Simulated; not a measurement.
A run of the program is set up as follows.

The input input.yaml:

```yaml
crystal:
  lattice:
    - [3.031, 0.0, 0.0]
    - [-1.5155, 2.6249229989, 0.0]
    - [0.0, 0.0, 3.2377]
  atoms:
    - { symbol: Ti, position: [0.6666666667, 0.3333333333, 0.0] }
    - { symbol: O, position: [0.0, 0.0, 0.5] }
hamiltonian:
  xc: pbesol
  pseudopotentials: { kind: paw }
  hubbard: { sites: [{ species: Ti, l: d, u_eff: 3.0 }] }
kpoints:
  mp_grid: { grid: [10, 10, 8] }
scf:
  occupations: { method: fermi_dirac, width: 0.05 }
  n_extra_bands: 6
output:
  forces: true
  stress: true
  eigenvalues: true
  dos: { projected: true, de: 0.05, nscf_kmesh: { grid: [15, 15, 12] } }
```

Potentials or basis: built-in PAW.

Run with:

```console
$ dft run input.yaml --threads 2 --pin off --max-ram 5632MiB --backend cpu --events-out ev --progress --plain --runs-dir out
```

Question: Estimate the band gap on the k mesh.

Answer: 0.16 eV, direct.

Question: Estimate the pressure.

Answer: -37.5 GPa.

Stress tensor (GPa, compression positive):
```
-30.40   0.00   0.00
  0.00 -30.40   0.00
  0.00   0.00 -51.79
```

Caveat: the pressure on the cell as given is tens of GPa; the pressure holds a Pulay correction of +0.5 GPa for the finite cutoff; the PAW data sets come from PBE, with cores solved anew for the run's functional, which leaves a small shift of forces and pressure. A k mesh can miss the band edges.

Cost: the run behind this (2 atoms in its input) took 3.7 s on 2 threads of AMD EPYC 7R43 (Zen 3), with a peak memory of 0.38 GiB. The host was shared, and the program was a development build.
